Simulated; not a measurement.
## SrSnP: what symmetry allows forces and stress to be

```
CELL_PARAMETERS angstrom
4.38119 0.00000 0.00000
0.00000 4.38119 0.00000
0.00000 0.00000 8.98224
ATOMIC_POSITIONS crystal
Sr 0.00000 0.50000 0.66746
Sr 0.50000 0.00000 0.33254
Sn 0.50000 0.00000 0.94737
Sn 0.00000 0.50000 0.05263
P 0.00000 0.50000 0.32606
P 0.50000 0.00000 0.67895
```

All numbers below come from DFT PBE, scalar-relativistic, plane waves, PAW.

Plane waves to 420 eV, a k mesh through Γ of 8×8×4 on the computed 6-atom cell and Gaussian smearing (0.10 eV); no spin polarisation.

This distorted cell has space group P4mm, with 8 operations.

Q: Without a calculation: in which directions can each atom feel a force?

A: A force must be left unchanged by every operation that keeps its atom in place, so it lies in the space that those operations leave fixed. Atoms that the group maps onto each other feel forces of one size.
| atom | site symmetry | operations at the site | equivalent to atom | allowed force (Cartesian) |
| --- | --- | --- | --- | --- |
| Sr1 | 4mm | 8 | 1 | along (0.00, 0.00, 1.00) |
| Sr2 | 4mm | 8 | 2 | along (0.00, 0.00, 1.00) |
| Sn3 | 4mm | 8 | 3 | along (0.00, 0.00, 1.00) |
| Sn4 | 4mm | 8 | 4 | along (0.00, 0.00, 1.00) |
| P5 | 4mm | 8 | 5 | along (0.00, 0.00, 1.00) |
| P6 | 4mm | 8 | 6 | along (0.00, 0.00, 1.00) |

That leaves 6 independent force components of 18, tied by 1 condition that the forces sum to zero, so 5 remain. A relaxation in this cell that keeps the symmetry moves the atoms in these directions alone.

Q: And the stress tensor?

A: It must be invariant under the point group, which leaves 2 independent components: yz, xz, xy vanish; xx = yy.

Q: Do the computed values obey this?

A: Yes. Forces (eV/Å):
```
Sr1  0.000  0.000 -0.021
Sr2  0.000  0.000  0.049
Sn3  0.000  0.000  0.608
Sn4  0.000  0.000 -0.167
P5   0.000  0.000  0.294
P6   0.000  0.000 -0.764
```

Stress (GPa, compression positive, xx yy zz yz xz xy): 0.29 0.29 2.14 0.00 0.00 0.00. The program imposes the same operations on density, forces and stress, so this confirms the analysis and is no independent test of the calculation.

The PBE single point behind this (6 atoms in its input) took 21 s on one thread (processor not recorded). The program was a development build.
